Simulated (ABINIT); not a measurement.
# CaCd (Pm-3m) in ABINIT: a series of runs

One crystal, CaCd, is run at these levels: WC, LDA; tasks: relaxation of cell and atoms, single point.

All numbers are computed with ABINIT 10.8.3 (patched build); they aren't measurements. Logs are shortened: lines on timing, memory, paths and dates and some standing lists are left out, and cuts for length are marked. The log counts tension as positive stress, the text compression.

### 1 The structure

It takes space group Pm-3m (No. 221, cubic). Conventional cell: a = 3.809 Å, b = 3.809 Å, c = 3.809 Å, α = 90.00°, β = 90.00°, γ = 90.00°. Around Cd (site symmetry m-3m) lie 8 Ca at 3.30 Å. Around Ca (site symmetry m-3m) lie 8 Cd at 3.30 Å.

The cell comes from a database or a generator and needn't be the stable form of this composition.

### 2 Relaxation of cell and atoms, WC

Contents of run.abi:

```
pp_dirpath "./"
pseudos "Cd.GGA_PBE-JTH.xml, Ca.GGA_PBE-JTH.xml"

acell 3*1.0 Angstrom
rprim
     3.8092603100     0.0000000000     0.0000000000
     0.0000000000     3.8092603100     0.0000000000
     0.0000000000     0.0000000000     3.8092603100
ntypat 2
znucl 48 20
natom 2
typat 1 2
chkprim 0
chksymtnons 0
tolsym 1.0e-6
xred
            1/2            1/2            1/2
            0.0            0.0            0.0

ecut 12.0
pawecutdg 24.0
ecutsm 0.5

kptopt 1
ngkpt 5 5 5
nshiftk 1
shiftk 0.0 0.0 0.0

ixc 23

nband 15
occopt 3
tsmear 0.00183747

nstep 80
tolvrs 1.0e-12

iomode 3
prteig 0
prtebands 0
prtwf 0
prtden 0

ionmov 22
optcell 2
ntime 50
tolmxf 2.0e-5
dilatmx 1.08
```

Potentials or basis: JTH PAW PBE v2.0.

Launch:

```
abinit run.abi > log 2>&1
```

run.abo:

```text
.Version 10.8.3 of ABINIT
 Symmetries : space group Pm -3 m (#221); Bravais cP (primitive cubic)
================================================================================
 Values of the parameters that define the memory need of the present run
     intxc =       0    ionmov =      22      iscf =      17    lmnmax =      18
     lnmax =       6     mgfft =      27  mpssoang =       3    mqgrid =    3001
     natom =       2  nloc_mem =       2    nspden =       1   nspinor =       1
    nsppol =       1      nsym =      48    n1xccc =       1    ntypat =       2
    occopt =       3   xclevel =       2
       mpw =         948          nfft =       19683          nkpt =          10
 PAW method is used; the additional fine FFT grid is defined by:
   mgfftf=        36    nfftf =     46656
================================================================================
================================================================================

--------------------------------------------------------------------------------
------------- Echo of variables that govern the present computation ------------
--------------------------------------------------------------------------------
 -outvars: echo values of preprocessed input variables --------
            acell      1.8897261259E+00  1.8897261259E+00  1.8897261259E+00 Bohr
              amu      1.12411000E+02  4.00780000E+01
          chkprim           0
      chksymtnons           0
          dilatmx      1.08000000E+00
             ecut      1.20000000E+01 Hartree
           ecutsm      5.00000000E-01 Hartree
           ionmov          22
              ixc          23
         kptrlatt        5    0    0      0    5    0      0    0    5
          kptrlen      3.59922936E+01
            natom           2
            nband          15
            ngfft          27      27      27
          ngfftdg          36      36      36
             nkpt          10
            nstep          80
             nsym          48
            ntime          50
           ntypat           2
           occopt           3
          optcell           2
        pawecutdg      2.40000000E+01 Hartree
         pawxcdev           0
           prtden           0
        prtebands           0
           prteig           0
            prtwf           0
            rprim      3.8092603100E+00  0.0000000000E+00  0.0000000000E+00
                       0.0000000000E+00  3.8092603100E+00  0.0000000000E+00
                       0.0000000000E+00  0.0000000000E+00  3.8092603100E+00
          spgroup         221
           tolmxf      2.00000000E-05
           tolsym      1.00000000E-06
           tolvrs      1.00000000E-12
           tsmear      1.83747000E-03 Hartree
            typat      1  2
           useylm           1
           xangst      1.9046301550E+00  1.9046301550E+00  1.9046301550E+00
                       0.0000000000E+00  0.0000000000E+00  0.0000000000E+00
            xcart      3.5992293641E+00  3.5992293641E+00  3.5992293641E+00
                       0.0000000000E+00  0.0000000000E+00  0.0000000000E+00
             xred      5.0000000000E-01  5.0000000000E-01  5.0000000000E-01
                       0.0000000000E+00  0.0000000000E+00  0.0000000000E+00
            znucl       48.00000   20.00000
[... 1413 lines left out ...]

 cartesian coordinates (angstrom) at end:
    1      1.88181744352798     1.88181744352798     1.88181744352798
    2      0.00000000000000     0.00000000000000     0.00000000000000

 cartesian forces (hartree/bohr) at end:
    1     -0.00000000000000    -0.00000000000000    -0.00000000000000
    2     -0.00000000000000    -0.00000000000000    -0.00000000000000
 frms,max,avg= 0.0000000E+00 0.0000000E+00   0.000E+00  0.000E+00  0.000E+00 h/b

 cartesian forces (eV/Angstrom) at end:
    1     -0.00000000000000    -0.00000000000000    -0.00000000000000
    2     -0.00000000000000    -0.00000000000000    -0.00000000000000
 frms,max,avg= 0.0000000E+00 0.0000000E+00   0.000E+00  0.000E+00  0.000E+00 e/A
 length scales=  7.112239174448  7.112239174448  7.112239174448 bohr
              =  3.763634887056  3.763634887056  3.763634887056 angstroms
 Fermi (or HOMO) energy (hartree) =   0.19860   Average Vxc (hartree)=  -0.34744
 Eigenvalues (hartree) for nkpt=  10  k points:
 kpt#   1, nband= 15, wtk=  0.00800, kpt=  0.0000  0.0000  0.0000 (reduced coord)
  -1.30201   -0.60554   -0.60554   -0.60554   -0.11270   -0.11270   -0.10330   -0.10330
  -0.10330   -0.02705    0.26525    0.26525    0.36996    0.36996    0.36996
      occupation numbers for kpt#   1
   2.00000    2.00000    2.00000    2.00000    2.00000    2.00000    2.00000    2.00000
   2.00000    2.00000    0.00000    0.00000    0.00000    0.00000    0.00000
 prteigrs : prtvol=0 or 1, do not print more k-points.

--- !EnergyTerms
iteration_state     : {dtset: 1, itime: 11, icycle: 1, }
comment             : Components of total free energy in Hartree
kinetic             :  2.30979682482654E+01
hartree             :  1.84634212990136E+01
xc                  : -7.77652386307849E+00
Ewald energy        : -6.22001873178512E+01
psp_core            :  2.57193123544330E+00
local_psp           : -6.26461032323190E+01
PAW spherical_terms :  3.86415043498075E+00
internal            : -8.46253431955457E+01
'-kT*entropy'       : -1.05084054159428E-03
total_energy        : -8.46263940360873E+01
total_energy_eV     : -2.30280149472055E+03
...

--- !EnergyTermsDC
iteration_state     : {dtset: 1, itime: 11, icycle: 1, }
comment             : '"Double-counting" decomposition of free energy'
band_energy         : -6.82659448558003E+00
Ewald energy        : -6.22001873178512E+01
psp_core            :  2.57193123544330E+00
xc_dc               : -1.63620840645658E+01
PAW spherical_terms : -1.80840833125939E+00
internal            : -8.46253429638131E+01
'-kT*entropy'       : -1.05084054159428E-03
total_energy_dc     : -8.46263938043547E+01
total_energy_dc_eV  : -2.30280148841479E+03
...

--- !EnergyTermsWithPAWCore
iteration_state     : {dtset: 1, itime: 11, icycle: 1, }
comment             : 'Components of total free energy, including PAW core contributions'
Total energy        : -6.27406711807492E+03
Total energy DC     : -6.27406711784319E+03
Total energy (eV)   : -1.70726063683146E+05
Total energy DC (eV): -1.70726063676840E+05
...

 Cartesian components of stress tensor (hartree/bohr^3)
  sigma(1 1)= -9.54398468E-09  sigma(3 2)=  0.00000000E+00
  sigma(2 2)= -9.54398468E-09  sigma(3 1)=  0.00000000E+00
  sigma(3 3)= -9.54398468E-09  sigma(2 1)=  0.00000000E+00

-Cartesian components of stress tensor (GPa)         [Pressure=  2.8079E-04 GPa]
- sigma(1 1)= -2.80793724E-04  sigma(3 2)=  0.00000000E+00
- sigma(2 2)= -2.80793724E-04  sigma(3 1)=  0.00000000E+00
- sigma(3 3)= -2.80793724E-04  sigma(2 1)=  0.00000000E+00

== END DATASET(S) ==============================================================
================================================================================

 -outvars: echo values of variables after computation  --------
            acell      7.1122391744E+00  7.1122391744E+00  7.1122391744E+00 Bohr
           etotal     -8.4626393804E+01
            fcart     -0.0000000000E+00 -0.0000000000E+00 -0.0000000000E+00
                      -0.0000000000E+00 -0.0000000000E+00 -0.0000000000E+00
           strten     -9.5439846842E-09 -9.5439846781E-09 -9.5439846824E-09
                       0.0000000000E+00  0.0000000000E+00  0.0000000000E+00
           xangst      1.8818174435E+00  1.8818174435E+00  1.8818174435E+00
                       0.0000000000E+00  0.0000000000E+00  0.0000000000E+00
             xred      5.0000000000E-01  5.0000000000E-01  5.0000000000E-01
                       0.0000000000E+00  0.0000000000E+00  0.0000000000E+00
 Calculation completed.
```

It took 2.6 min on 1 thread of Arm Neoverse V2, shared host; peak memory 0.1 GiB.

What came out:

| Property | Result |
| --- | --- |
| Free energy | -2302.8015 eV |
| Band gap on the k mesh | none (metal or under the smearing width) |

Caveat: the cutoff is too short for stress, so the log's stress isn't used; the PAW data sets were made with another functional, which shifts forces and pressure a little.

### 3 Single point, WC (cell relaxed)

Contents of run.abi:

```
pp_dirpath "./"
pseudos "Cd.GGA_PBE-JTH.xml, Ca.GGA_PBE-JTH.xml"

acell 3.76363489 3.76363489 3.76363489 Angstrom
rprim
     1.0000000000     0.0000000000     0.0000000000
     0.0000000000     1.0000000000     0.0000000000
     0.0000000000     0.0000000000     1.0000000000
ntypat 2
znucl 48 20
natom 2
typat 1 2
xred
     0.5000000000     0.5000000000     0.5000000000
     0.0000000000     0.0000000000     0.0000000000
chkprim 0
chksymtnons 0
tolsym 1.0e-6

ecut 12.0
pawecutdg 24.0

kptopt 1
ngkpt 5 5 5
nshiftk 1
shiftk 0.0 0.0 0.0

ixc 23

nband 15
occopt 3
tsmear 0.05 eV

nstep 100
tolvrs 1.0e-9

iomode 3
prtwf 0
prteig 0
prtebands 0
enunit 1
prtden 1
prtvha 1
prtvclmb 1
prtpot 1
```

Potentials or basis: JTH PAW PBE v2.0.

Launch:

```
abinit run.abi > log 2>&1
```

run.abo:

```text
.Version 10.8.3 of ABINIT
 Symmetries : space group Pm -3 m (#221); Bravais cP (primitive cubic)
================================================================================
 Values of the parameters that define the memory need of the present run
     intxc =       0    ionmov =       0      iscf =      17    lmnmax =      18
     lnmax =       6     mgfft =      24  mpssoang =       3    mqgrid =    3001
     natom =       2  nloc_mem =       2    nspden =       1   nspinor =       1
    nsppol =       1      nsym =      48    n1xccc =       1    ntypat =       2
    occopt =       3   xclevel =       2
       mpw =         723          nfft =       13824          nkpt =          10
 PAW method is used; the additional fine FFT grid is defined by:
   mgfftf=        32    nfftf =     32768
================================================================================
================================================================================

--------------------------------------------------------------------------------
------------- Echo of variables that govern the present computation ------------
--------------------------------------------------------------------------------
 -outvars: echo values of preprocessed input variables --------
            acell      7.1122391800E+00  7.1122391800E+00  7.1122391800E+00 Bohr
              amu      1.12411000E+02  4.00780000E+01
          chkprim           0
      chksymtnons           0
             ecut      1.20000000E+01 Hartree
           enunit           1
              ixc          23
         kptrlatt        5    0    0      0    5    0      0    0    5
          kptrlen      3.55611959E+01
[... 217 lines left out ...]
band_energy         : -6.82568919439412E+00
Ewald energy        : -6.22001872691956E+01
psp_core            :  2.57193122940776E+00
xc_dc               : -1.63633659615459E+01
PAW spherical_terms : -1.80943332635844E+00
internal            : -8.46267445220863E+01
'-kT*entropy'       : -1.05082936927287E-03
total_energy_dc     : -8.46277953514556E+01
total_energy_dc_eV  : -2.30283962645429E+03
...

--- !EnergyTermsWithPAWCore
iteration_state     : {dtset: 1, }
comment             : 'Components of total free energy, including PAW core contributions'
Total energy        : -6.27406851103681E+03
Total energy DC     : -6.27406851939029E+03
Total energy (eV)   : -1.70726101587570E+05
Total energy DC (eV): -1.70726101814879E+05
...

 Cartesian components of stress tensor (hartree/bohr^3)
  sigma(1 1)=  1.37584985E-04  sigma(3 2)=  0.00000000E+00
  sigma(2 2)=  1.37584985E-04  sigma(3 1)=  0.00000000E+00
  sigma(3 3)=  1.37584985E-04  sigma(2 1)=  0.00000000E+00

-Cartesian components of stress tensor (GPa)         [Pressure= -4.0479E+00 GPa]
- sigma(1 1)=  4.04789000E+00  sigma(3 2)=  0.00000000E+00
- sigma(2 2)=  4.04789000E+00  sigma(3 1)=  0.00000000E+00
- sigma(3 3)=  4.04789000E+00  sigma(2 1)=  0.00000000E+00

== END DATASET(S) ==============================================================
================================================================================

 -outvars: echo values of variables after computation  --------
            acell      7.1122391800E+00  7.1122391800E+00  7.1122391800E+00 Bohr
           etotal     -8.4627795351E+01
            fcart     -0.0000000000E+00 -0.0000000000E+00 -0.0000000000E+00
                      -0.0000000000E+00 -0.0000000000E+00 -0.0000000000E+00
           strten      1.3758498461E-04  1.3758498461E-04  1.3758498461E-04
                       0.0000000000E+00  0.0000000000E+00  0.0000000000E+00
           xangst      1.8818174450E+00  1.8818174450E+00  1.8818174450E+00
                       0.0000000000E+00  0.0000000000E+00  0.0000000000E+00
             xred      5.0000000000E-01  5.0000000000E-01  5.0000000000E-01
                       0.0000000000E+00  0.0000000000E+00  0.0000000000E+00
 Calculation completed.
```

Run time: 11 s. Hardware: 1 thread of Arm Neoverse V2, shared host; peak memory 0.09 GiB.

What came out:

* Free energy: -2302.8396 eV
* Band gap on the k mesh: none (metal or under the smearing width)
* Valence electrons inside the program's atomic spheres: Cd 10.50; Ca 7.44

Caveat: the cutoff is too short for stress, so the log's stress isn't used; the PAW data sets were made with another functional, which shifts forces and pressure a little.

### 4 Single point, LDA

Contents of run.abi:

```
pp_dirpath "./"
pseudos "Cd.hgh, Ca.hgh"

acell 3*1.0
rprim
     7.1984587233     0.0000000000     0.0000000000
     0.0000000000     7.1984587233     0.0000000000
     0.0000000000     0.0000000000     7.1984587233
ntypat 2
znucl 48 20
natom 2
typat 1 2
xcart
     1.9046301550     1.9046301550     1.9046301550
     0.0000000000     0.0000000000     0.0000000000 Angstrom

ecut 11.0

kptopt 1
ngkpt 5 5 5
nshiftk 1
shiftk 0.0 0.0 0.0

ixc 7

nband 6
occopt 3
tsmear 0.00183747

nstep 100
tolvrs 1.0e-10

iomode 3
prtwf 0
prtden 0
prteig 0
prtebands 0
```

Potentials or basis: HGH LDA.

Launch:

```
abinit run.abi > log 2>&1
```

Run time: 2.8 s. Hardware: 1 thread of AMD EPYC 7R43 (Zen 3), shared host; peak memory 0.06 GiB.

It converged, with:

- Free energy: -48.8506 eV
- Band gap on the k mesh: none (metal or under the smearing width)
- Valence electrons inside the program's atomic spheres: Cd 0.42; Ca 0.25

Levels at points of the mesh, in eV from the Fermi level:
```
           k point  band 1  band 2  band 3  band 4  band 5  band 6
(0.00, 0.00, 0.00)   -5.94    1.84    1.84    4.31    4.31    4.31
```

Caveat: the cutoff is too short for stress, so the log's stress isn't used; HGH potentials are hard and often keep d shells in the core, so these values are rough.

### 5 Single point, LDA, spin-orbit coupling, no magnetisation (cell squeezed)

Contents of run.abi:

```
# Pseudopotentials
pp_dirpath "./"
pseudos "Cd.hgh, Ca.hgh"

# Structure
acell 7.101170328 7.101170328 7.101170328
rprim
     1.0000000000     0.0000000000     0.0000000000
     0.0000000000     1.0000000000     0.0000000000
     0.0000000000     0.0000000000     1.0000000000
ntypat 2
znucl 48 20
natom 2
typat 1 2
xred
     0.5000000000     0.5000000000     0.5000000000
     0.0000000000     0.0000000000     0.0000000000
chkprim 0
chksymtnons 0
tolsym 1.0e-6

# Plane-wave basis
ecut 11.0

# k points
kptopt 1
ngkpt 5 5 5
nshiftk 1
shiftk 0.0 0.0 0.0

# Exchange and correlation
ixc 7

# Bands and occupations
nband 12
occopt 3
tsmear 0.00183747

# Spin
nspinor 2
nspden 1
so_psp 2*1

# SCF cycle
nstep 100
tolvrs 1.0e-10

# Output
iomode 3
prtwf 0
prtden 0
prteig 0
prtebands 0
```

Potentials or basis: HGH LDA.

Launch:

```
abinit run.abi > log 2>&1
```

run.abo:

```text
.Version 10.8.3 of ABINIT
 Symmetries : space group Pm -3 m (#221); Bravais cP (primitive cubic)
================================================================================
 Values of the parameters that define the memory need of the present run
     intxc =       0    ionmov =       0      iscf =       7    lmnmax =       9
     lnmax =       9     mgfft =      24  mpssoang =       5    mqgrid =    3001
     natom =       2  nloc_mem =       1    nspden =       1   nspinor =       2
    nsppol =       1      nsym =      48    n1xccc =       0    ntypat =       2
    occopt =       3   xclevel =       1
       mpw =         639          nfft =       13824          nkpt =          10
================================================================================
================================================================================

--------------------------------------------------------------------------------
------------- Echo of variables that govern the present computation ------------
--------------------------------------------------------------------------------
 -outvars: echo values of preprocessed input variables --------
            acell      7.1011703280E+00  7.1011703280E+00  7.1011703280E+00 Bohr
              amu      1.12411000E+02  4.00780000E+01
          chkprim           0
      chksymtnons           0
             ecut      1.10000000E+01 Hartree
              ixc           7
         kptrlatt        5    0    0      0    5    0      0    0    5
          kptrlen      3.55058516E+01
            natom           2
            nband          12
            ngfft          24      24      24
             nkpt          10
[... 172 lines left out ...]
   0.00000    0.00000    0.00000    0.00000
 prteigrs : prtvol=0 or 1, do not print more k-points.

--- !EnergyTerms
iteration_state     : {dtset: 1, }
comment             : Components of total free energy in Hartree
kinetic             :  1.15820898304425E+00
hartree             :  2.09051830084863E-02
xc                  : -8.29568300371874E-01
Ewald energy        : -2.04993446511714E+00
psp_core            :  6.74935588211960E-02
local_psp           :  8.68235288463227E-02
non_local_psp       : -2.52006154224066E-01
internal            : -1.79807766599282E+00
'-kT*entropy'       : -8.79926132906723E-04
total_energy        : -1.79895759212573E+00
total_energy_eV     : -4.89521298794732E+01
band_energy         : -4.46712424293628E-02
...

 Cartesian components of stress tensor (hartree/bohr^3)
  sigma(1 1)=  2.59065274E-04  sigma(3 2)=  0.00000000E+00
  sigma(2 2)=  2.59065274E-04  sigma(3 1)=  0.00000000E+00
  sigma(3 3)=  2.59065274E-04  sigma(2 1)=  0.00000000E+00

-Cartesian components of stress tensor (GPa)         [Pressure= -7.6220E+00 GPa]
- sigma(1 1)=  7.62196351E+00  sigma(3 2)=  0.00000000E+00
- sigma(2 2)=  7.62196351E+00  sigma(3 1)=  0.00000000E+00
- sigma(3 3)=  7.62196351E+00  sigma(2 1)=  0.00000000E+00

== END DATASET(S) ==============================================================
================================================================================

 -outvars: echo values of variables after computation  --------
            acell      7.1011703280E+00  7.1011703280E+00  7.1011703280E+00 Bohr
           etotal     -1.7989575921E+00
            fcart     -0.0000000000E+00 -0.0000000000E+00 -0.0000000000E+00
                      -0.0000000000E+00 -0.0000000000E+00 -0.0000000000E+00
           strten      2.5906527409E-04  2.5906527409E-04  2.5906527409E-04
                       0.0000000000E+00  0.0000000000E+00  0.0000000000E+00
           xangst      1.8788887529E+00  1.8788887529E+00  1.8788887529E+00
                       0.0000000000E+00  0.0000000000E+00  0.0000000000E+00
             xred      5.0000000000E-01  5.0000000000E-01  5.0000000000E-01
                       0.0000000000E+00  0.0000000000E+00  0.0000000000E+00
 Calculation completed.
```

Run time: 5.5 s. Hardware: 1 thread of AMD EPYC 7R43 (Zen 3), shared host; peak memory 0.1 GiB.

Results:

| Item | Value |
| --- | --- |
| Free energy | -48.9521 eV |
| Band gap on the k mesh | none (metal or under the smearing width) |
| Valence electrons inside the program's atomic spheres | Cd 0.44; Ca 0.26 |

Caveat: the cutoff is too short for stress, so the log's stress isn't used; HGH potentials are hard and often keep d shells in the core, so these values are rough.
